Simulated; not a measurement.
Take a crystal in which Tl has been replaced by Ga on all its sites, with the cell rescaled by a rough guess (in some cases also distorted within its space group) and nothing relaxed:

```xyz
2
Lattice="1.6906 0.9761 5.6035 -1.6906 0.9761 5.6035 0.0000 -1.9522 5.6035" Properties=species:S:1:pos:R:3 pbc="T T T"
Ga    0.0000    0.0000    8.4053
In    0.0000    0.0000    0.0000
```

Computed with DFT PBEsol, scalar-relativistic, plane waves, PAW.

Settings: cutoff 420 eV, Γ-centred mesh 15×15×15 on the computed 2-atom cell, Gaussian smearing of 0.10 eV; no spin polarisation.

**Question.** Will this cell want to expand or contract, and how hard?

**Answer.** The pressure is -6.6 GPa (positive in compression), so the cell would contract.

**Question.** Is it a metal on this mesh?

**Answer.** Yes, a band crosses the Fermi level.

**Question.** What is its energy against the elements in their standard states?

**Answer.** +0.216 eV/atom at this unrelaxed geometry, with the elements in the same functional.

Run times: 3 timed runs behind this took 4.8 to 41 s of wall time each, on 1 to 4 threads (processor not recorded). Of these: PBEsol single point, 13 s on one thread. The program was a development build.
